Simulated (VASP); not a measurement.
**CuO under changes of volume**

One of the cells (11.442 Å³/atom); the others are scaled copies at fixed shape and fractional positions:

```xyz
6
Lattice="4.1885 0.0000 0.0000 0.0000 4.1885 0.0000 0.0000 0.0000 3.9134" Properties=species:S:1:pos:R:3 pbc="T T T"
Cu    2.0942    0.0000    1.9567
Cu    0.0000    2.0942    1.9567
Cu    0.0000    0.0000    0.0000
O     0.0000    0.0000    1.9567
O     2.0942    0.0000    0.0000
O     0.0000    2.0942    0.0000
```

Measurements of this composition are mostly on another form, of space group No. 15.

```yaml
Program: VASP 6.6.1
Functional: PBE
Potentials_or_basis: VASP PAW PBE potentials, release 64 (Cu, O)
Cutoff: 520 eV
k_mesh: 7 × 7 × 7
Occupations: fermi-dirac, width 0.05 eV
Spin: no spin polarisation
```

| volume (Å³/atom) | energy over the lowest point (meV/atom) | pressure (GPa) |
| --- | --- | --- |
| 10.545 | 33.33 | 13.2 |
| 10.769 | ? | ? |
| 10.994 | 7.11 | 5.5 |
| 11.442 | 0.00 | -0.5 |
| 11.667 | 2.39 | -3.1 |
| 11.891 | 8.17 | -5.4 |

Q: What does the run at 10.769 Å³/atom give?

A: Energy over the lowest point 17.54 meV/atom; pressure 9.1 GPa.

Worked out: A Birch-Murnaghan fit of order 3 (a polynomial in V^(-2/3)) to the other rows has its minimum at 11.41 Å³/atom with B0 = V·E''(V) = 140 GPa and B' = 4.6 at fixed shape and positions, which overstates the stiffness. It gives 17.59 meV/atom at 10.769 Å³/atom, against the run's 17.54, and -dE/dV = 9.3 GPa, against 9.1.

Energies are extrapolated to zero smearing.

Caveats: an odd number of electrons without spin polarisation forces a metal; a magnetic or distorted state may lie lower; the run has no spin polarisation.

Cost: 6 timed runs behind this (PBE equation of state; inputs of 6 atoms) took 1.8 to 2 min of wall time each (median 1.8 min), on one MPI rank of Intel Xeon Platinum 8375C (Ice Lake). Launch command: `mpirun -np 1 vasp_std > vasp.out`. The hosts were shared with other jobs.
